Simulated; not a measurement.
The system is Mg2Ni3P.

```
Ni P Mg
1.0
     2.46450    1.42288    3.58829
    -2.46450    1.42288    3.58829
     0.00000   -2.84576    3.58829
Ni P Mg
3 1 2
Direct
  0.50000 0.00000 0.00000
  0.00000 0.50000 0.00000
  0.00000 0.00000 0.50000
  0.00000 0.00000 0.00000
  0.62570 0.62570 0.62570
  0.37430 0.37430 0.37430
```

The cell comes from a database or a generator and needn't be the stable form of this composition.

```yaml
Program: an electronic-structure code
Task: single point
Functional: PBE
Potentials_or_basis: built-in PAW
Cutoff: "420 eV (not typed: the program's choice for these potentials)"
k_mesh: 7 × 7 × 7
Occupations: fermi-dirac, width 0.05 eV
Spin: collinear spin, ferromagnetic start
Starting_moments: "[1.0, 1.0, 1.0, 0.0, 0.0, 0.0] μB"
```

On this cell: pressure 4.6 GPa; largest force 0.005 eV/Å; net moment 0.00 μB per cell; band gap on the k mesh none (metal or under the smearing width).

The same run follows on a disturbed copy (atoms moved at random, drawn with an rms of 0.05 Å):

```xyz
6
Lattice="2.4645 1.4229 3.5883 -2.4645 1.4229 3.5883 0.0000 -2.8458 3.5883" Properties=species:S:1:pos:R:3 pbc="T T T"
Ni    1.2901    0.7332    1.8440
Ni   -1.2719    0.7044    1.7369
Ni   -0.0308   -1.4719    1.8410
P     0.0309    0.0103   -0.0539
Mg   -0.0306    0.0119    6.7518
Mg    0.0781   -0.0331    4.0416
```

Question: What changes?

Answer: The energy (extrapolated to zero smearing) moves by +35.8 meV/atom; pressure 6.2 GPa; largest force 1.846 eV/Å; net moment 0.00 μB per cell; band gap on the k mesh none (metal or under the smearing width).

Forces in eV/Å, atoms in the order of the input:
```
Ni  -1.447 -0.955 -0.635
Ni   1.216 -0.413  0.076
Ni   0.386  1.477 -0.633
P    0.134 -0.204  1.454
Mg   0.218 -0.100 -0.182
Mg  -0.507  0.194 -0.081
```

Stress tensor (GPa, compression positive):
```
 6.36  0.09 -0.04
 0.09  6.34 -0.15
-0.04 -0.15  6.00
```

Caveats: the starting moments weren't kept.

Of two timed runs behind this (PBE single point; inputs of 6 atoms), the shorter needed 14 s of wall time and the longer 2.1 min, on 2 threads of Arm Neoverse V2. Launch command: `dft run input.yaml --threads 2 --pin off --max-ram 5120MiB --backend cpu --events-out ev --progress --plain --runs-dir out`. The hosts were shared with other jobs. The program was a development build.
